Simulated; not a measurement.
**Which way does CsCl + KI ⇌ CsI + KCl run?**

Plane-wave DFT with scalar-relativistic PAW potentials, cutoff 420 eV, Γ-centred meshes chosen by cell and gap, Gaussian smearing with energies taken to zero width. Every cell was relaxed (cell and atoms) in a run of its own, within the symmetry of its start. Functional: PBE.

Total energies hold large constants for each element; a whole number of eV per atom of each element is taken off below, which cancels in a balanced reaction.

| compound | lowest structure computed | structures tried | V (Å³/atom) | gap on mesh (eV) | E (eV per formula unit, common shift removed) |
| --- | --- | --- | --- | --- | --- |
| CsCl | Fm-3m | 3 | 44.27 | 4.84 | -4.2292 |
| KI | Fm-3m | 6 | 46.23 | 3.86 | -2.6977 |
| CsI | Fm-3m | 5 | 60.58 | 3.87 | -2.8170 |
| KCl | Fm-3m | 5 | 32.43 | 5.05 | -4.2261 |

Problem. Work out the reaction energy at 0 K.

Solution. ΔE = E(CsI) + E(KCl) − E(CsCl) − E(KI) = -0.116 eV, or -11 kJ per mole of reaction (-29 meV/atom). The right side is lower: Cs takes I and K takes Cl. The smaller cation ends with the smaller anion, the pairing that gives the greater sum of ionic lattice energies, which go as 1/(r₊ + r₋). All four are computed as solids; where they are solids at ordinary conditions entropy changes little. A lower structure that wasn't tried would shift the value, and mixed crystals may lie lower than either side. This functional puts CsCl lowest in Fm-3m, which isn't its usual phase at room temperature. This functional puts CsI lowest in Fm-3m, which isn't its usual phase at room temperature.

Spin-orbit coupling is left out, which matters for the bands of heavy elements.

Timing: 4 timed runs behind this (PBE cell relaxation; inputs of 2 atoms) needed 1.5 to 3.9 s of wall time each, on 1 to 4 threads of various Arm Neoverse and Intel Xeon processors. Launch command of the longest: `dft run input.yaml --threads 1 --pin off --max-ram 2560MiB --backend cpu --events-out ev --progress --plain --runs-dir out`. The hosts were shared, so the times are rough. The program was a development build.
